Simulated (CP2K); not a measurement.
Runs of CP2K 2026.2 on SnSeS. It takes space group P3m1 (No. 156, trigonal). The conventional cell has a = 3.760 Å, b = 3.760 Å, c = 6.364 Å, α = 90.00°, β = 90.00°, γ = 120.00°. Sn (site symmetry 3m) is surrounded by 3 S at 2.61 Å and 3 Se at 2.69 Å. Around Se (site symmetry 3m) lie 3 Sn at 2.69 Å. S (site symmetry 3m) is surrounded by 3 Sn at 2.61 Å. The cell comes from a database or a generator and needn't be the stable form of this composition.

```tsv
task	level	potentials or basis	cell	smearing	EPS_DEFAULT	NGRIDS	points a segment of the path (NPOINTS)	bands added on the path	CUTOFF of the grids	gap on the mesh (eV)	pressure (GPa)	largest force (eV/Å)
band structure	TASK	POTENTIAL_UZH Sn GTH-SCAN-q4, Se GTH-SCAN-q6, S GTH-SCAN-q6; TZVP-MOLOPT-SCAN-GTH basis	as given	fermi-dirac 0.0259 eV	1.0E-10	5	10	4	675 Ry	1.67	(a)	0.89
single point	PBEsol	POTENTIAL_UZH Sn GTH-PBE-q4, Se GTH-PBE-q6, S GTH-PBE-q6; TZVP-MOLOPT-PBE-GTH basis	as given	fermi-dirac 0.05 eV	1.0E-10	4	-	-	450 Ry	(b)	2.2	0.54
single point	PBEsol	POTENTIAL_UZH Sn GTH-PBE-q4, Se GTH-PBE-q6, S GTH-PBE-q6; TZVP-MOLOPT-PBE-GTH basis	atoms moved at random, drawn with an rms of 0.05 Å	fermi-dirac 0.05 eV	1.0E-10	5	-	-	450 Ry	0.87	2.3	0.79
band structure	r2SCAN	POTENTIAL_UZH Sn GTH-SCAN-q4, Se GTH-SCAN-q6, S GTH-SCAN-q6; TZVP-MOLOPT-SCAN-GTH basis	as given	fermi-dirac 0.0259 eV	1.0E-9	4	10	6	675 Ry	1.33	-3.7	0.56
band structure	SCAN	POTENTIAL_UZH Sn GTH-SCAN-q4, Se GTH-SCAN-q6, S GTH-SCAN-q6; TZVP-MOLOPT-SCAN-GTH basis	as given	fermi-dirac 0.0259 eV	1.0E-10	5	10	6	675 Ry	1.41	(c)	0.64
band structure	TB-mBJ	POTENTIAL_UZH Sn GTH-PBE-q4, Se GTH-PBE-q6, S GTH-PBE-q6; TZVP-MOLOPT-PBE-GTH basis	as given	fermi-dirac 0.05 eV	1.0E-9	4	6	6	675 Ry	1.33	-	-
```

Alike in all rows: no spin polarisation; k mesh 8 × 8 × 4.

**Question.** Estimate the missing entries.

**Answer.** (a) -1.1; (b) 0.94; (c) -4.3.

Caveats: spin-orbit coupling is left out, which moves the levels of the heavy elements; the basis of atomic orbitals isn't converged, which shifts pressures, moduli and gaps; the potentials were made for another functional, which shifts forces and pressure (some runs); this functional lacks dispersion, which binds the layers, so the pressure and a relaxed spacing across them are unreliable (some runs); this is a model potential without an energy functional, so only levels have meaning (some runs).

A k mesh can miss the band edges, and the runs leave out spin-orbit coupling on Se, Sn.

Wall times with 3 atoms in the input: PBEsol single point (2 runs), 13 to 16 s each; r2SCAN band structure, 29 s; TASK band structure, 39 s; TB-mBJ band structure, 46 s; SCAN band structure, 1.7 min. They ran on one thread of AMD EPYC 9R45 (Zen 5). Launch command of the longest: `OMP_NUM_THREADS=1 cp2k.psmp -i snses_bands.inp -o snses_bands.out`. The times give a sense of scale, and aren't a controlled comparison. The hosts were shared, so the times are rough.
